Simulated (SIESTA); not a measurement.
## MnPt3 under changes of volume

One of the cells (14.830 Å³/atom); the others are scaled copies at fixed shape and fractional positions:

```
Pt Mn
1.0
     3.90000    0.00000    0.00000
     0.00000    3.90000    0.00000
     0.00000    0.00000    3.90000
Pt Mn
3 1
Direct
  0.50000 0.50000 0.00000
  0.50000 0.00000 0.50000
  0.00000 0.50000 0.50000
  0.00000 0.00000 0.00000
```

- Program: SIESTA 5.4.2
- Functional: PBEsol
- Potentials or basis: PseudoDojo 0.4 standard (PBEsol files)
- Basis: DZP (energy shift 0.003 Ry; two zetas on semicore shells)
- Grid cutoff: 800 Ry
- Energy shift: 0.003 Ry
- k mesh: 5 × 5 × 5
- Occupations: fermi-dirac, width 0.05 eV
- Spin: collinear spin, ferromagnetic start
- Starting moments: [0.0, 0.0, 0.0, 4.0] μB

```tsv
volume (Å³/atom)	energy over the lowest point (meV/atom)	pressure (GPa)	moment (μB per cell)
13.940	27.91	13.9	4.05
14.237	8.52	7.5	4.10
14.533	0.00	2.0	4.18
14.830	1.38	-3.1	4.27
15.126	?	?	?
15.423	27.56	-10.9	4.42
15.720	50.94	-14.3	4.46
```

Task: What does the run at 15.126 Å³/atom give?

Result: Energy over the lowest point 10.90 meV/atom; pressure -7.1 GPa; moment 4.36 μB per cell.

Worked out: A Birch-Murnaghan fit of order 3 (a polynomial in V^(-2/3)) to the other rows has its minimum at 14.64 Å³/atom with B0 = V·E''(V) = 243 GPa and B' = 5.6. It gives 10.77 meV/atom at 15.126 Å³/atom, against the run's 10.90, and -dE/dV = -7.2 GPa, against -7.1. A parabola through the other rows of the moment, of slope 0.238 μB per Å³/atom there, gives 4.33 μB, against the run's 4.36.

Energies are extrapolated to zero smearing.

Caveats: short orbitals over semicore shells can move pressures by several GPa; the basis of atomic orbitals isn't converged, which shifts pressures, moduli and gaps.

Timing: 7 timed runs behind this (PBEsol single point; inputs of 4 atoms) needed 3.1 to 3.6 min of wall time each (median 3.5 min), on one thread of Arm Neoverse V1. Launch command of the longest: `siesta < MnPt3.fdf > MnPt3.out 2>&1`. The hosts were shared with other jobs, which can slow a run.
